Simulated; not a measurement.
ScIn₃: distorted cells

Level of theory: DFT PBE, scalar-relativistic, plane waves, PAW.

Plane waves to 420 eV, a k mesh through Γ of 10×10×10 on the computed 4-atom cell and Gaussian smearing (0.10 eV); no spin polarisation.

Reference cell:

```
Sc In
1.0
     4.46000    0.00000    0.00000
     0.00000    4.46000    0.00000
     0.00000    0.00000    4.46000
Sc In
1 3
Cartesian
  0.0000 0.0000 0.0000
  0.0000 2.2300 2.2300
  2.2300 0.0000 2.2300
  2.2300 2.2300 0.0000
```

Each variant moves atoms of this cell by the vectors given, if any (Å), and then applies a symmetric strain (tensor components, Cartesian axes). The reference cell isn't relaxed at this level. Energies are per atom at zero smearing, counted from the lowest variant. Pressure is positive in compression.

1. strain (xx yy zz yz xz xy, %) -3.22 -3.22 -3.22 0.00 0.00 0.00
2. strain (xx yy zz yz xz xy, %) 3.72 3.72 3.72 0.00 0.00 0.00
3. strain (xx yy zz yz xz xy, %) -0.14 -0.14 -0.14 0.00 0.00 0.00
4. strain (xx yy zz yz xz xy, %) 3.46 3.46 3.46 0.00 0.00 0.00

Question: Order the variants by energy, lowest first.

Answer: 4 (0.0 meV/atom), 3 (3.1 meV/atom), 2 (3.1 meV/atom), 1 (95.4 meV/atom). Neighbours within 1 meV/atom are level.

Question: Order them by pressure, highest first.

Answer: 1 (11.98 GPa), 3 (3.61 GPa), 4 (-2.56 GPa), 2 (-2.89 GPa).

Time and hardware: 4 timed runs behind this (PBE single point; inputs of 4 atoms) took 18 to 28 s of wall time each, on one thread (processor not recorded). The program was a development build.
